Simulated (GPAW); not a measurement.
Crystal: PbO (Litharge).

```
Pb O
1.0
     3.99000    0.00000    0.00000
     0.00000    3.99000    0.00000
     0.00000    0.00000    5.01000
Pb O
2 2
Cartesian
  1.9950 0.0000 3.8076
  0.0000 1.9950 1.2024
  1.9950 1.9950 0.0000
  0.0000 0.0000 0.0000
```

Base run:

```yaml
Program: GPAW 26.7.0
Functional: PBE
Potentials_or_basis: PAW data sets generated in the run's folder for this functional
Cutoff: 800 eV
Basis: pw
k_mesh: 4 × 4 × 4
Occupations: fermi-dirac, width 0.05 eV
Spin: no spin polarisation
```

Its results: band gap on the k mesh 1.13 eV, indirect (least direct gap 2.13 eV); pressure 2.3 GPa; largest force 0.085 eV/Å.

The run is repeated on the same cell with these changes: functional from PBE to LDA. What comes out?

Band gap on the k mesh 1.10 eV, indirect (least direct gap 2.07 eV); pressure -4.3 GPa; largest force 0.670 eV/Å.

LDA binds more tightly than PBE, so the same cell stands under less pressure.

Caveats: spin-orbit coupling is left out, which as a rule narrows the gap of such compounds by several tenths of an eV.

Not every run made on this cell is shown here.

Wall times with 4 atoms in the input: PBE band structure, 2.1 min on one thread of Intel Xeon 6975P-C (Granite Rapids); LDA band structure, 3.4 min on one thread of Intel Xeon Platinum 8488C (Sapphire Rapids). Each time covers all that its run computed. The hosts were shared with other jobs, which can slow a run.
